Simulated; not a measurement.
## Calculated gradients and hyperfine constants around a point defect for SnO2 with Mn replacing Sn

Defect: Mn replacing Sn, neutral cell, 24 atoms; a supercell of SnO2 (rutile type, P4_2/mnm) built from a measured structure from the Crystallography Open Database (COD), with the ions relaxed around the defect (PBE).

Space group Fmmm (No. 69); a = 6.3730, b = 13.4011, c = 13.4011 Å.

| site | Wyckoff | site symmetry | x | y | z |
| --- | --- | --- | --- | --- | --- |
| Mn | 4a | mmm | 0.0000 | 0.0000 | 0.0000 |
| Sn2 | 4b | mmm | 0.5000 | 0.0000 | 0.0000 |
| Sn3 | 8c | 2/m.. | 0.0000 | 0.7500 | 0.7500 |
| Sn5 | 8d | .2/m. | 0.7500 | 0.0000 | 0.7500 |
| Sn7 | 8e | ..2/m | 0.7500 | 0.2500 | 0.0000 |
| O9 | 8i | mm2 | 0.0000 | 0.0000 | 0.8530 |
| O10 | 8i | mm2 | 0.5000 | 0.0000 | 0.8469 |
| O11 | 16m | m.. | 0.0000 | 0.7574 | 0.5970 |
| O13 | 16k | .2. | 0.7500 | 0.8472 | 0.7500 |
| O15 | 16o | ..m | 0.7677 | 0.0932 | 0.0000 |

One atom of each set is listed; the run and its k-mesh use a cell of 24 atoms with edges of 7.42, 7.42, 7.42 Å.

Level of theory: DFT, PBE, plane waves and PAW, scalar-relativistic, collinear spin, 420 eV cutoff, Γ-centred 4×4×4 k-points, Fermi–Dirac smearing 0.01 eV. Start moments as typed (μB): 3 on each Mn, none on the rest.

Conventions: |V_zz| ≥ |V_yy| ≥ |V_xx|, η = (V_xx − V_yy)/V_zz, C_Q = eQV_zz/h.

Moments used: Q(55Mn) = 330.0 mb; Q(17O) = -25.58 mb. A dash for C_Q marks nuclei without such a moment.

A_iso = (2μ₀/3) g_e μB g_N μN ρ_s(0)/(2S h), the Fermi-contact part, from the all-electron spin density at the nucleus; none is given for heavy atoms that carry spin.

The last gradient column comes from a run on the pure host: its own cell of 6 atoms at the same lattice, PBE, 7×7×10 k-points, ions relaxed with PBE. Small differences can come from the two k-meshes. Its pressure is 11 GPa.

**Question.** What gradients do the nuclei at and around the defect feel?

**Answer.** The cell carries 3 unpaired electrons (S = 3/2).

```tsv
site	atoms alike	distance (Å)	V_zz (10²¹ V/m²)	η	C_Q (MHz)	V_zz (η) in the pure host	m (μB)	A_iso (MHz)
Mn	1	0.00	0.66	0.64	5.28	Sn 5.70 (0.53)	2.47	-129.6 (55Mn)
O15	4	1.94	-11.17	0.22	6.91	-10.59 (0.14)	0.02	-0.1 (17O)
O9	2	1.97	-11.47	0.41	7.09	-10.59 (0.14)	0.00	0.6 (17O)
Sn2	1	3.19	9.83	0.17	–	5.70 (0.53)	0.01	-264.7 (119Sn)
O11	4	3.69	-10.63	0.10	6.58	-10.59 (0.14)	0.00	-0.5 (17O)
Sn5	2	3.71	5.21	0.17	–	5.70 (0.53)	0.00	-30.5 (119Sn)
Sn7	2	3.71	-6.40	0.22	–	5.70 (0.53)	0.00	-42.4 (119Sn)
O10	2	3.79	-10.88	0.31	6.73	-10.59 (0.14)	0.01	-3.3 (17O)
O13	4	4.24	-10.74	0.14	6.64	-10.59 (0.14)	0.00	-0.8 (17O)
Sn3	2	4.74	5.69	0.73	–	5.70 (0.53)	0.00	-5.1 (119Sn)
```

Against the pure host, among the host's own atoms, the gradient tensor moves most on Sn2 at 3.19 Å, by 4.13 along its most changed direction (V_zz from 5.70 to 9.83); on Sn3, the farthest listed (4.74 Å), it moves by 1.89. On Sn7 the largest value lies along another axis than in the host, so the two V_zz can't be compared directly.

The impurity has 6 O at 1.94–1.97 Å.

The defect repeats with the cell of 24 atoms, so it feels its images. Sn2, Sn5, Sn7, O10, O13 and Sn3 lie about as near to a second image as to the first, so V_zz and η there (zeros too) aren't those beside a lone defect. The relaxation keeps the site symmetry mmm of the start, so the impurity can't leave its site; a start off the site could end lower. Without spin–orbit coupling (the program notes it for Sn) the gradients can shift by some per cent, and by up to a factor of two, as the program warns. Semilocal functionals spread defect spins too far and underestimate core polarisation. Measured constants also hold orbital terms, which on transition-metal ions can be as large as the contact part and opposite in sign.

Of two timed runs behind this (inputs of 6 to 24 atoms), the shorter took 38 s of wall time and the longer 1.7 min, on 1 to 4 threads of AMD EPYC 7B13 (Zen 3) or Arm Neoverse N1. Launch command of the longer: `dft run input.yaml --threads 4 --pin off --max-ram 8192MiB --backend cpu --events-out ev --progress --plain --runs-dir out`. The machines were shared, so the times are rough. The program was a development build.
